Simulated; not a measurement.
# ThSi2: the effect of Hubbard term

The system is ThSi2.

```
Th Si
1.0
    -2.06300    2.06300    7.17300
     2.06300   -2.06300    7.17300
     2.06300    2.06300   -7.17300
Th Si
2 4
Direct
  0.75000 0.25000 0.50000
  0.00000 0.00000 0.00000
  0.58350 0.58350 0.00000
  0.33350 0.83350 0.50000
  0.16650 0.66650 0.50000
  0.41650 0.41650 0.00000
```

Alike in all runs:

- Program: an electronic-structure code
- Task: single point
- Functional: LDA
- Potentials or basis: built-in PAW
- Cutoff: 420 eV (not typed: the program's choice for these potentials)
- k mesh: 7 × 7 × 7
- Occupations: fermi-dirac, width 0.05 eV
- Spin: no spin polarisation
- Hubbard projectors: ortho-atomic (the default)
- Double counting: fll (the default)

| Hubbard term | pressure (GPa) |
| --- | --- |
| none | ? |
| Th f U = 2 eV | -2.6 |
| Th f U = 3 eV | -1.9 |
| Th f U = 4 eV | -1.2 |
| Th f U = 5 eV | -0.5 |
| Th f U = 6 eV | 0.2 |
| Th f U = 8 eV | 1.4 |

**Question.** What does the run with Hubbard term none give?

**Answer.** Pressure -3.9 GPa.

Worked out: A straight line through the other rows of the pressure, of slope 0.671 GPa per eV, extrapolates to -3.9 GPa, against the run's -3.9.

Caveats: the PAW data sets come from PBE, with cores solved anew for the run's functional, which leaves a small shift of forces and pressure; the magnetic or orbital state may not be the lowest (some runs); U without spin polarisation on a metal has little footing (some runs); the U is typed as a test and isn't derived for this compound (some runs).

Wall-clock times with 6 atoms in the input: LDA single point, 4 s; LDA+U single point (6 runs), 6 to 8.8 s each. They ran on 2 threads of Arm Neoverse V2. Launch command: `dft run input.yaml --threads 2 --pin off --max-ram 5632MiB --backend cpu --events-out ev --progress --plain --runs-dir out`. Each time covers all that its run computed. The hosts were shared with other jobs. The program was a development build.
